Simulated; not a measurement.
A first try at a relaxation followed by a look at the electronic structure of TaN, space group Fm-3m, using the program's Python interface.

The script, `pipeline_tan.py`:
```python
'''From the given cell of TaN to a relaxed cell, its gap and its density of states.'''

import dft as az
from ase import Atoms
import numpy as np


def count_gap(report):
    # lowest empty less highest filled band, counting bands; zero where they overlap
    return max(report.get('gap_by_band_count_ev') or 0.0, 0.0)


def configured(crystal, spacing):
    return (
        crystal.calculation()
        .functional('PBE', dispersion='d3bjatm')
        .occupations(az.OccupationsMethod.FERMI_DIRAC, width=0.1)
        .basis(25)
        .scf(max_iterations=70)
        .kpoints(spacing=spacing)
    )

atoms = Atoms(
    ['Ta', 'N'],
    scaled_positions=[
        (0.5, 0.5, 0.5),
        (0.0, 0.0, 0.0),
    ],
    cell=[
        (0.0, 2.179, 2.179),
        (2.179, 0.0, 2.179),
        (2.179, 2.179, 0.0),
    ],
    pbc=True,
)
cell = az.Crystal.from_ase(atoms)

relaxed = configured(cell, 0.3).relax(cell=True, force_tolerance=0.02, max_steps=40).checkpoint(write='relax.run', compress=False).run(threads=1)
cell = np.asarray(relaxed.lattice.cell_ang)
print('relaxed edges (A):', np.linalg.norm(cell, axis=1).round(4), ' volume:', round(abs(np.linalg.det(cell)), 3), 'A^3')
for site in relaxed.lattice.sites:
    print(' ', site.symbol, np.round(site.position_frac, 4) + 0.0)

final = az.Crystal.from_checkpoint('relax.run')
result = configured(final, 0.22).functional('lda').stress().band_table().density_of_states(energy_step=0.05).run(threads=1)
r = result.report
dos = result.density_of_states()
print(f'pressure at the relaxed cell {np.trace(r["stress_gpa"]) / 3:.3f} GPa, gap by band count {count_gap(r):.3f} eV')
if count_gap(r) == 0:
    print('states/eV at the Fermi level:', round(float(np.interp(dos.fermi_ev, dos.energies_ev, dos.spin_summed_g_bin_mean_per_ev)), 3))
```

```console
$ python pipeline_tan.py
Traceback (most recent call last):
  File "pipeline_tan.py", line 38, in <module>
    relaxed = configured(cell, 0.3).relax(cell=True, force_tolerance=0.02, max_steps=40).checkpoint(write='relax.run', compress=False).run(threads=1)
  ...
dft.RefusalError: inconsistent input (basis.ecutwfc, kpoints): the smallest per-k basis holds n_pw = 5 plane waves (k-point 1, counted from 0 among those solved) but the deck needs at least 10 band(s) per channel, and no run solves more bands than the smallest per-k basis has plane waves; raise basis.ecutwfc until the smallest per-k basis, which caps the automatic band count, holds at least 10 plane waves
$ echo $?
1
```
(Library frames cut from the traceback.)

Find the fault and give the corrected script.

The fault: a cutoff meant in rydberg is read as eV, so the basis is far too small. The correction:

```diff
--- before
+++ after
@@ -17,3 +17,3 @@
         .occupations(az.OccupationsMethod.FERMI_DIRAC, width=0.1)
-        .basis(25)
+        .basis(450)
         .scf(max_iterations=70)
```

The mended script runs so:

Running `python pipeline_tan.py` prints:
```text
relaxed edges (A): [3.1055 3.1055 3.1055]  volume: 21.178 A^3
  Ta [0.5 0.5 0.5]
  N [0. 0. 0.]
DeckWarning: crystal.checkpoint: the structure is that of relax.run, a `relax` run, at its step 6: its result, under pbe at a charge of 0 e; 2 atoms read, 0 with a starting moment [...]
DeckWarning: the engine holds no damping parameters fitted to this dispersion correction and functional, so the run takes those fitted to pbe (hamiltonian.dispersion, under Limitations)
pressure at the relaxed cell -16.332 GPa, gap by band count 0.000 eV
states/eV at the Fermi level: 0.734
```
(Warnings from the package without file and line, shortened.)

What to keep in mind:
- Absolute energies stand on the zero of these potentials, so only differences at equal settings mean something. A total without «per atom» is that of the cell as typed.
- No spin polarisation was allowed.
- The dispersion term runs with damping parameters of another functional.
- Dispersion corrections can be off by several per cent in the lattices of metals, and by several GPa in the pressure at a fixed cell.
- The mesh is modest for a metal, so energies can be off by several to tens of meV an atom and pressures by half a GPa or more; differences at equal mesh fare better.
- An absolute Fermi energy rests on an arbitrary zero of the periodic potential and has no direct meaning.
- A gap by band count of zero or less means overlapping bands, a metal.
- The structure is a deposited one; some such entries were measured under pressure or heat, so a shift against it needn't be the functional's error alone.
- Gaps and levels are Kohn-Sham values on a finite set of k-points, without spin-orbit coupling.
- Where the second run takes another functional or mesh than the relaxation, its pressure isn't zero; pressure is positive in compression.
- The density of states is complete only as far up as bands were computed.
- Timing: 4.2 s on 1 thread of AMD EPYC 9R45 96-Core Processor (Zen 5), on a shared host, peak memory 0.42 GiB.

(Lines on the test bed's own set-up are left out of the output.)
